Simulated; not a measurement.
## HCl (I4/mmm)

All numbers below come from DFT PBE+D3(BJ), scalar-relativistic, plane waves, PAW.

Plane waves to 420 eV, a k mesh through Γ of 10×10×10 on the computed 2-atom cell and Gaussian smearing (0.02 eV); no spin polarisation.

The structure is relaxed at this level of theory with its symmetry kept. Whether it is the stable form of this composition wasn't checked.

It takes space group I4/mmm (No. 139, tetragonal). The conventional cell has a = 5.021 Å, b = 5.021 Å, c = 3.071 Å, α = 90.00°, β = 90.00°, γ = 90.00°. H (site symmetry 4/mmm) is surrounded by 2 Cl at 1.54 Å. Cl (site symmetry 4/mmm) is surrounded by 2 H at 1.54 Å.

```json
{
  "Volume per atom": "19.36 Å³",
  "Kohn–Sham band gap": "2.65 eV, indirect from (0.495, 0.339, -0.161) to T",
  "Löwdin character of the top 1 eV of the valence band": "Cl 3p 99 %",
  "Löwdin character of the lowest 1 eV of the conduction band": "H 1s 56 %, Cl 3s 21 %, Cl 3p 8 %, unprojected 16 %",
  "Electron masses at the edge by Cartesian direction of the computed cell, whose vectors are (0.000, 3.550, 3.551), (1.536, 0.000, 3.551), (1.536, 3.550, 0.000) Å (m_e; degenerate bands sorted by energy; no spin-orbit coupling)": "x: 0.071; y: 6.6; z: 6.6",
  "Hole masses at the edge by Cartesian direction of the computed cell, whose vectors are (0.000, 3.550, 3.551), (1.536, 0.000, 3.551), (1.536, 3.550, 0.000) Å (m_e; degenerate bands sorted by energy; no spin-orbit coupling)": "x: 2.4; y: 1.6; z: 23",
  "Bulk modulus": "4.6 GPa",
  "Its pressure derivative": "7.3",
  "Bader charges (e)": "H (1 in the cell) 0.43, Cl (1 in the cell) -0.43"
}
```

Cost: 11 runs of about 2.8 core-minutes in all, on Arm Neoverse V1 (shared hosts).